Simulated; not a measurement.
**Ag$_{2}$PdO$_{2}$: relaxation**

Input:

```yaml
crystal:
  lattice:
    - [0.0, 3.014393, 0.0]
    - [4.56486, 0.0, 0.0]
    - [2.28243, 1.507196, -4.959302]
  atoms:
    - { symbol: Pd, position: [0.0, 0.0, 0.0] }
    - { symbol: O, position: [0.3627, 0.8627, 0.2746] }
    - { symbol: O, position: [0.6373, 0.1373, 0.7254] }
    - { symbol: Ag, position: [0.35758, 0.35758, 0.28484] }
    - { symbol: Ag, position: [0.64242, 0.64242, 0.71516] }
  symmetry: { detect: false, tolerance: 0.0003 }
kpoints:
  mp_grid: { grid: [6, 6, 6], shift: [0, 0, 0] }
magnetization:
  noncollinear: true
  spin_orbit: true
scf:
  occupations: { method: fermi_dirac }
  lower_state_search: "off"
hamiltonian:
  pseudopotentials: { kind: paw_fr }
  xc: pbe
basis:
  ecutwfc: 420
  fft_grid_basis: typed
relax:
  max_steps: 40
  cell: { p_target: 0.0 }
  f_tol: 0.03
output:
  forces: true
  stress: true
  eigenvalues: true
  bader: true
  populations: true
  elf: true
  write_potential: true
  volumetric_format: npy
  dos:
    e_range: [-12, 8]
    de: 0.05
    projected: { site_lists: { Ag: [Ag], O: [O], Pd: [Pd] } }
    method: { smearing: { sigma: 0.1, scheme: gaussian } }
  write_density: true
checkpoint:
  read: saved_state
```

Launch command:

```bash
dft run input.yaml --threads 2 --pin off --max-ram 2560MiB --backend cpu --events-out ev --progress --plain --runs-dir out
```

Origin of the cell: a database entry, scaled a little.

The smearing width isn't typed, so it takes its default of 0.1 eV.

The saved state is a converged single point of the same cell.

The program first moved the atoms by about 0.01 Å at random, to leave a saddle point that the symmetry would hold.

Steps («new basis» is an SCF on plane waves selected anew at the same cell):

| step | ΔF (meV/atom) | max force component (eV/Å) | P (GPa) | volume (Å³) | SCF iterations | step was |
| --- | --- | --- | --- | --- | --- | --- |
| 1 | 0.0 | 0.465 | 5.14 | 68.24 | 8 | accepted |
| 2 | -7.7 | 0.196 | -0.22 | 71.39 | 8 | accepted |
| 3 | -8.5 | 0.104 | -0.07 | 71.12 | 7 | accepted |
| 4 | -8.8 | 0.003 | -0.01 | 71.03 | 6 | accepted |
| 5 | -8.8 | 0.003 | 0.00 | 71.07 | 8 | accepted |
| 6 | -10.7 | 0.003 | 0.18 | 71.07 | 8 | new basis |
| 7 | -10.6 | 0.005 | 0.03 | 71.30 | 6 | accepted |
| 8 | -10.6 | 0.000 | 0.00 | 71.33 | 6 | accepted |
| 9 | -10.7 | 0.000 | 0.01 | 71.33 | 8 | new basis |

Before:

Space group Immm (No. 71); the run's cell has a = 3.014 Å, b = 4.565 Å, c = 5.664 Å, α = 66.23°, β = 74.57°, γ = 90.00°. Shortest distances: O–Pd 2.03 Å, Ag–O 2.28 Å, O–O 2.72 Å, Ag–Ag 2.83 Å, Pd–Pd 3.01 Å, Ag–Pd 3.08 Å.

The relaxed structure.

Space group Immm (No. 71); the run's cell has a = 3.043 Å, b = 4.569 Å, c = 5.818 Å, α = 66.89°, β = 74.85°, γ = 90.00°. Shortest distances: O–Pd 2.06 Å, Ag–O 2.28 Å, O–O 2.78 Å, Ag–Ag 2.87 Å, Pd–Pd 3.04 Å, Ag–Pd 3.10 Å.

```xyz
5
Lattice="0.0000 3.0431 0.0003 4.5688 0.0000 0.0004 2.2839 1.5211 -5.1299" Properties=species:S:1:pos:R:3 pbc="T T T"
Pd    0.0011    0.0034    0.0042
O     4.5701    1.5251   -1.3847
O     2.2849    3.0459   -3.7361
Ag    2.2857    1.5256   -1.4328
Ag    4.5693    3.0464   -3.6879
```

* Free energy lowered by: 10.7 meV/atom
* Volume change: 4.52 %
* Final pressure: 0.01 GPa
* Relaxation steps listed: 9
* Gap on the mesh: none (metal)

Caveats: the displaced walk ended near the symmetry of the start; the k mesh is coarse if the cell is a metal; the program displaced the start to leave a saddle point.

It ran for 27 min on 2 threads of Arm Neoverse V2 (shared host), peak memory 2 GiB, from a saved density.
